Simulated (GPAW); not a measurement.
# Au (Fm-3m) in GPAW: further runs

One crystal, Au, is run at these levels: TPSS, PBEsol, revPBE+D3; tasks: equation of state, band structure.

Program: GPAW 26.7.0. These are calculated values, not measurements. Logs are shortened: lines on timing, memory, paths and dates and some standing lists are left out, and cuts for length are marked. The log counts tension as positive stress, the text compression.

**Measured values to compare with.**

From “Exploring toroidal anvil profiles for larger sample volumes above 4 Mbar”, 2024, pmc:11102561, for a bulk crystal of Au: bulk modulus 167 GPa.

The results are compared with them further down.

**1. The crystal as given**

The structure is cubic, space group Fm-3m (No. 225). The conventional cell has a = 4.070 Å, b = 4.070 Å, c = 4.070 Å, α = 90.00°, β = 90.00°, γ = 90.00°. Au (site symmetry m-3m) has 12 Au at 2.88 Å as nearest neighbours.

**2. Equation of state, TPSS**

The input, run.py:

```python
from ase.eos import EquationOfState
from ase.io import Trajectory
from ase.spacegroup import crystal
from ase.units import GPa
from gpaw import GPAW, PW

# Au 4a
atoms = crystal(['Au'],
                basis=[[0.0, 0.0, 0.0]],
                spacegroup=225, setting=1,  # Fm-3m
                cellpar=[4.07, 4.07, 4.07, 90.0, 90.0, 90.0],
                primitive_cell=True)

traj = Trajectory('eos.traj', 'w')
volumes, energies = [], []
for x in [0.94, 0.96, 0.98, 1.0, 1.02, 1.04, 1.06]:
    a = atoms.copy()
    a.set_cell(atoms.cell * x**(1 / 3), scale_atoms=True)
    calc = GPAW(mode=PW(600),
                xc='MGGA_X_TPSS+MGGA_C_TPSS',
                kpts={'size': (11, 11, 11), 'gamma': True},
                occupations={'name': 'fermi-dirac', 'width': 0.05},
                nbands=14,
                convergence={'density': 1e-05, 'energy': 1e-05},
                eigensolver='davidson',
                maxiter=150,
                txt=f'eos-{x:.2f}.txt')
    a.calc = calc
    energies.append(a.get_potential_energy(force_consistent=True))
    volumes.append(a.get_volume())
    p = -a.get_stress()[:3].mean() / GPa
    calc.write(f'eos-{x:.2f}.gpw')
    traj.write(a)
    print(f'{x:.2f} {volumes[-1]:10.4f} A^3 {energies[-1]:14.6f} eV {p:9.3f} GPa', flush=True)

v0, e0, B = EquationOfState(volumes, energies, eos='birchmurnaghan').fit()
print(f'V0 = {v0:.4f} A^3, E0 = {e0:.6f} eV, B0 = {B / GPa:.2f} GPa')
```

Potentials or basis: GPAW PAW data sets (gpaw-data 1.2.1), pw.

Started as:

```sh
OMP_NUM_THREADS=1 python run.py
```

What it wrote:

```text
__  _  _
 | _ |_)|_||  |
 |__||  | ||/\| - 26.7.0

Input parameters:
  mode=PW(ecut=600.0),
  convergence={'density': 1e-05, 'energy': 1e-05},
  eigensolver=Davidson(niter=2),
  kpts=MonkhorstPack(size=(11, 11, 11), gamma=True),
  maxiter=150,
  nbands=14,
  occupations=Occupations(name='fermi-dirac', width=0.05),
  xc=XC(name='MGGA_X_TPSS+MGGA_C_TPSS')

Diagonalizing LCAO Hamiltonian
Converting LCAO to pw mode

       Au

Atoms  # Å, Bohr magnetons
|   | symbol |        x |        y |        z |    initial magnetic moments |
|---|--------|----------|----------|----------|-----------------------------|
| 0 |     Au | 0.000000 | 0.000000 | 0.000000 | ( 0.0000,  0.0000,  0.0000) |

Unit cell  # Å
| periodic |        x |        y |        z |  lengths |    angles |
|----------|----------|----------|----------|----------|-----------|
|      yes | 0.000000 | 2.007497 | 2.007497 | 2.839029 | 60.000000 |
|      yes | 2.007497 | 0.000000 | 2.007497 | 2.839029 | 60.000000 |
|      yes | 2.007497 | 2.007497 | 0.000000 | 2.839029 | 60.000000 |

Number of symmetries: 48
Symmetry operations  # r_c * U_cc + t_c -> r_c
|    | kind |            matrix            |
|----|------|------------------------------|
|  0 |  σ   |  1, 0, 0,  1, 0,-1,  1,-1, 0 |
|  1 |  C2  |  1, 0, 0,  1,-1, 0,  1, 0,-1 |
|  2 |  E   |  1, 0, 0,  0, 1, 0,  0, 0, 1 |
|  3 |  σ   |  1, 0, 0,  0, 0, 1,  0, 1, 0 |
|  4 |  C4  |  1, 0,-1,  1, 0, 0,  1,-1, 0 |
|  5 |  S6  |  1, 0,-1,  1,-1, 0,  1, 0, 0 |
|  6 |  σ   |  1, 0,-1,  0, 1,-1,  0, 0,-1 |
|  7 |  C3  |  1, 0,-1,  0, 0,-1,  0, 1,-1 |
|  8 |  S6  |  1,-1, 0,  1, 0, 0,  1, 0,-1 |
|  9 |  C4  |  1,-1, 0,  1, 0,-1,  1, 0, 0 |
| 10 |  C3  |  1,-1, 0,  0,-1, 1,  0,-1, 0 |
| 11 |  σ   |  1,-1, 0,  0,-1, 0,  0,-1, 1 |
| 12 |  σ   |  0, 1, 0,  1, 0, 0,  0, 0, 1 |
| 13 |  C4  |  0, 1, 0,  0, 1,-1, -1, 1, 0 |
| 14 |  C3  |  0, 1, 0,  0, 0, 1,  1, 0, 0 |
| 15 |  S6  |  0, 1, 0, -1, 1, 0,  0, 1,-1 |
| 16 |  C2  |  0, 1,-1,  1, 0,-1,  0, 0,-1 |
| 17 |  σ   |  0, 1,-1,  0, 1, 0, -1, 1, 0 |
| 18 |  S4  |  0, 1,-1,  0, 0,-1,  1, 0,-1 |
| 19 |  C4  |  0, 1,-1, -1, 1, 0,  0, 1, 0 |
| 20 |  C3  |  0, 0, 1,  1, 0, 0,  0, 1, 0 |
| 21 |  σ   |  0, 0, 1,  0, 1, 0,  1, 0, 0 |
| 22 |  S6  |  0, 0, 1,  0,-1, 1, -1, 0, 1 |
| 23 |  C4  |  0, 0, 1, -1, 0, 1,  0,-1, 1 |
| 24 |  S4  |  0, 0,-1,  1, 0,-1,  0, 1,-1 |
| 25 |  C3  |  0, 0,-1,  0, 1,-1,  1, 0,-1 |
| 26 |  C2  |  0, 0,-1,  0,-1, 0, -1, 0, 0 |
| 27 |  S6  |  0, 0,-1, -1, 0, 0,  0,-1, 0 |
| 28 |  S4  |  0,-1, 1,  1,-1, 0,  0,-1, 0 |
| 29 |  C4  |  0,-1, 1,  0, 0, 1, -1, 0, 1 |
| 30 |  C2  |  0,-1, 1,  0,-1, 0,  1,-1, 0 |
| 31 |  σ   |  0,-1, 1, -1, 0, 1,  0, 0, 1 |
| 32 |  C3  |  0,-1, 0,  1,-1, 0,  0,-1, 1 |
| 33 |  S6  |  0,-1, 0,  0, 0,-1, -1, 0, 0 |
| 34 |  S4  |  0,-1, 0,  0,-1, 1,  1,-1, 0 |
| 35 |  C2  |  0,-1, 0, -1, 0, 0,  0, 0,-1 |
| 36 |  C2  | -1, 1, 0,  0, 1, 0,  0, 1,-1 |
| 37 |  S6  | -1, 1, 0,  0, 1,-1,  0, 1, 0 |
| 38 |  S4  | -1, 1, 0, -1, 0, 1, -1, 0, 0 |
| 39 |  C3  | -1, 1, 0, -1, 0, 0, -1, 0, 1 |
| 40 |  S6  | -1, 0, 1,  0, 0, 1,  0,-1, 1 |
| 41 |  C2  | -1, 0, 1,  0,-1, 1,  0, 0, 1 |
| 42 |  C3  | -1, 0, 1, -1, 1, 0, -1, 0, 0 |
| 43 |  S4  | -1, 0, 1, -1, 0, 0, -1, 1, 0 |
| 44 |  C2  | -1, 0, 0,  0, 0,-1,  0,-1, 0 |
| 45 |  i   | -1, 0, 0,  0,-1, 0,  0, 0,-1 |
| 46 |  σ   | -1, 0, 0, -1, 1, 0, -1, 0, 1 |
| 47 |  C2  | -1, 0, 0, -1, 0, 1, -1, 1, 0 |

BZ-sampling:
  Number of BZ points: 1331
  Number of IBZ points: 56

  Monkhorst-Pack size: [11, 11, 11]
  Monkhorst-Pack shift: [0, 0, 0]

K-points  # in reciprocal-cell coordinates
|     |                                coordinates |     weight |
|-----|--------------------------------------------|------------|
|   0 | (  0.00000000,   0.00000000,   0.00000000) | 0.00075131 |
|   1 | (  0.09090909,   0.09090909,   0.00000000) | 0.00450789 |
|   2 | (  0.09090909,   0.09090909,   0.09090909) | 0.00601052 |
|   3 | (  0.18181818,   0.09090909,   0.09090909) | 0.00901578 |
|   4 | (  0.18181818,   0.18181818,   0.00000000) | 0.00450789 |
|   5 | (  0.18181818,   0.18181818,   0.09090909) | 0.01803156 |
|   6 | (  0.18181818,   0.18181818,   0.18181818) | 0.00601052 |
|   7 | (  0.27272727,   0.18181818,   0.09090909) | 0.01803156 |
|   8 | (  0.27272727,   0.18181818,   0.18181818) | 0.01803156 |
|   9 | (  0.27272727,   0.27272727,   0.00000000) | 0.00450789 |
| ... |                                            |            |
|  55 | (  0.45454545,   0.45454545,   0.45454545) | 0.00601052 |

Plane wave coefficients: 556
Cutoff: 600.0 eV

Spin-components: 1 (collinear spins)
Bands:           14
Projectors:      6
Spin-degeneracy: 2
Datatype:        complex128

Parallelization:
  kpt:    1
  domain: 1
  band:   1

Density:
  Valence electrons: 11.0
  Components: 1
  Grid points: [18 18 18]
  Charge: 0.0  # |e|

Potential:
  Grid points: [18 18 18]

species:
  Au:
    name:    Gold
    Z:       79.0
    valence: 11
    core:    68
    charge:  0.0  # [|e|]
    compensation charges:
      type: gauss
      rc: 0.42  # [Å]
      lmax: 2
    cutoffs:
      filter: 2.33  # [Å]
      core: 2.81  # [Å]
    projectors
    | kind |    occ | energy [eV] | rcut [Å] |
    |------|--------|-------------|----------|
    |   6s |  1.000 |      -5.728 |    1.323 |
    |   6p |  0.000 |      -0.775 |    1.323 |
    |   5d | 10.000 |      -6.891 |    1.323 |
    |    s |        |      21.484 |    1.323 |
    |    p |        |      26.436 |    1.323 |
    |    d |        |      20.321 |    1.323 |

    Using partial waves for Au as LCAO basis

Reference energy: -516598.271109  # eV

eigensolver:
  Davidson
  Converge bands: occupied
  niter=2

density mixing:
  MSR1-Mixer
  Pratt-step length: 0.05
  Maximum mixing coefficient: 0.75
  Old densities: 10
  SVD Regularization: 0.005
  Good broyden scale: 1.0
  Trust region scale: 1.0
  Backstep threshold: 4.0
  History deletion threshold: 6.0
  Fourier metric: weight=20.0, sigma=0.015

occupation numbers:
  Fermi-Dirac:
    width: 0.0500  # eV

poisson solver:
  ecut: 4800.0  # eV

xc functional:
  name: MGGA_X_TPSS+MGGA_C_TPSS with 2 nearest neighbor stencil

convergence criteria:
- Maximum integral of absolute [dens]ity change: 1e-05 electrons / valence electron
- Maximum [total energy] change in last 3 cyles: 1e-05 eV / valence electron
- Maximum integral of absolute [eigenst]ate change: 4e-08 eV^2 / valence electron
maximum number of iterations: 150

SCF iterations
|iter     | |      energy | eigst |  dens |
|---------|-|-------------|-------|-------|
|iter:   1| |   52.672759 | +2.46 |       |
|iter:   2| |    8.478075 | -0.37 | -0.79 |
|iter:   3| |    8.251878 | -1.97 | -1.02 |
|iter:   4| |    8.405342 | -3.16 | -1.02 |
|iter:   5| |    8.626433 | -2.55 | -1.11 |
|iter:   6| |    8.668484 | -2.51 | -1.41 |
|iter:   7| |    8.554524 | -2.61 | -1.80 |
|iter:   8| |    8.473924 | -3.34 | -1.37 |
|iter:   9| |    8.474586 | -5.06 | -1.25 |
|iter:  10| |    8.589444 | -3.15 | -1.25 |
|iter:  11| |    8.528145 | -3.68 | -1.44 |
|iter:  12| |    8.661665 | -2.70 | -1.32 |
|iter:  13| |    8.682375 | -2.75 | -1.77 |
|iter:  14| |    8.682281 | -4.15 | -2.71 |
|iter:  15| |    8.682293c| -5.50 | -3.68 |
|iter:  16| |    8.682302c| -6.65 | -3.60 |
|iter:  17| |    8.682302c| -7.97c| -5.25c|

Converged in 17 steps
Energy contributions relative to reference atoms: (reference = -516598.271109)

Energy contributions:
  Kinetic:          -0.819967
  Coulomb:           0.193765
  Zero:              0.297023
  External:          0.000000
  Xc:                9.012779
  Entropy:          -0.002595
  Spinorbit:         0.000000
  ----------------------------
  Free energy:       8.681005
  Extrapolated:      8.682302

dipole moment: (-13.742058, -13.742058, -13.742058)  # |e|*Ang

Fermi level: 10.824
Eigenvalues  # (at kpt = [0.000, 0.000, 0.000])
| band index |      eig [eV] | occ [0-2] |
|------------|---------------|-----------|
|          0 |         0.417 |     2.000 |
|          1 |         5.817 |     2.000 |
|          2 |         5.817 |     2.000 |
|          3 |         5.817 |     2.000 |
|          4 |         7.462 |     2.000 |
|          5 |         7.462 |     2.000 |
|          6 |        26.389 |     0.000 |
|          7 |        30.619 |     0.000 |
|          8 |        30.619 |     0.000 |
|          9 |        30.619 |     0.000 |
|         10 |        34.339 |     0.000 |
|         11 |        39.754 |     0.000 |
|         12 |        39.754 |     0.000 |
|         13 |        39.754 |     0.000 |

No gap
No difference between direct/indirect transitions

Stress tensor  # eV/Ang^3
|         x |         y |         z |
|-----------|-----------|-----------|
| -0.104727 | -0.000000 |  0.000000 |
| -0.000000 | -0.104727 |  0.000000 |
|  0.000000 |  0.000000 | -0.104727 |

# Writing to eos-0.96.gpw (mode='')
```

It took 6.8 min on 1 thread of Arm Neoverse V1, shared host; peak memory 0.75 GiB.

What came out:

* Equilibrium volume: 17.56 Å³/atom (rough: see the caveat)
* Bulk modulus: 163 GPa (rough)

Energy against volume, from the lowest point:
```
volume (Å³/atom)  energy (meV/atom)
          15.843             107.17
          16.181              65.88
          16.518              35.79
          16.855              15.56
          17.192               3.98
          17.529               0.00
          17.866               2.65
```

Caveat: with this Au data set, volumes or pressures lay over 1.5 % or 2 GPa off other programs in two to four cells of ten; the PAW data sets were made with another functional, which shifts forces and pressure a little. Spin-orbit coupling is left out, which matters for the levels of Au.

[end of part 1 of 2]
